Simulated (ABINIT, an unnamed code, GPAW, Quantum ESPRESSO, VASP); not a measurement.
HfMoC2: 5 runs at one level of theory

```xyz
4
Lattice="3.1914 0.0000 0.0000 0.0000 3.1914 0.0000 0.0000 0.0000 4.4852" Properties=species:S:1:pos:R:3 pbc="T T T"
Hf   -0.0278    0.0038   -0.0421
Mo    1.6183    1.5907    2.2672
C     1.5645    1.5231    0.0454
C     0.0362   -0.0202    2.2248
```

The cell comes from a database or a generator and needn't be the stable form of this composition.

Atoms were shifted at random by some hundredths of an Å from the given cell, which wasn't relaxed again for these runs.

Alike in all runs: task single point; functional PBEsol; k mesh 8 × 8 × 6; occupations fermi-dirac, width 0.05 eV; no spin polarisation; no spin-orbit coupling. Pressure is positive in compression and, in plane waves, holds the error of the finite cutoff.

```tsv
program and potentials	plane-wave cutoff (eV)	notes	band gap (eV)	pressure (GPa)	largest force (eV/Å)	energy over the undisturbed cell (meV/atom)
GPAW, PAW data sets generated for this functional	800	8.5 valence electrons an atom on average	no gap	-7.43	1.300	23.73
ABINIT, PseudoDojo NC SR PBEsol v0.4.1 standard	1116	8.5 valence electrons an atom on average	no gap	-7.82	1.269	-
VASP, PBE PAW files C, Hf_pv, Mo_sv, 520 eV	520	potentials made for PBE; 8 valence electrons an atom on average	no gap	-8.28	1.274	-
Quantum ESPRESSO, GBRV 1.5 PBEsol	612	8.5 valence electrons an atom on average	no gap	-8.37	1.282	23.56
unnamed code, all-electron LAPW, scalar-relativistic	-	-	no gap	-8.33	1.272	-
```

Force on atom 1 (Hf), eV/Å:

```csv
program and potentials,x,y,z
"GPAW, PAW data sets generated for this functional",0.276,-0.851,0.943
"ABINIT, PseudoDojo NC SR PBEsol v0.4.1 standard",0.282,-0.807,0.938
"VASP, PBE PAW files C, Hf_pv, Mo_sv, 520 eV",0.281,-0.817,0.936
"Quantum ESPRESSO, GBRV 1.5 PBEsol",0.281,-0.824,0.941
"unnamed code, all-electron LAPW, scalar-relativistic",0.283,-0.814,0.936
```

None finds a gap. The pressure spans -8.37 (Quantum ESPRESSO, GBRV 1.5 PBEsol) to -7.43 GPa (GPAW, PAW data sets generated for this functional), with all-electron results at -8.33.

Differences between rows come from potentials, basis sets and numerical settings, since the functional is the same but for its coding. Runs on potential files found faulty are left out.

Run times:

- GPAW: started by `gpaw-setup -f PBEsol C Hf Mo; OMP_NUM_THREADS=1 python run.py`.
- ABINIT: started by `abinit run.abi > log 2>&1`.
- VASP: started by `mpirun -np 1 vasp_std > vasp.out`.
- Quantum ESPRESSO: started by `OMP_NUM_THREADS=1 mpirun -n 2 pw.x -nk 2 -in pw.in > pw.out`.
- unnamed code: 186 s of wall time on 2 threads of an Arm Neoverse V2, started by `dft run input.yaml --threads 2 --pin off --max-ram 8192MiB --backend cpu --events-out ev --progress --plain --runs-dir out`.

Timed once on a shared host, so it is rough. A run may also have computed things that aren't shown. The unnamed code was a development build. Quantum ESPRESSO was version 7.5.
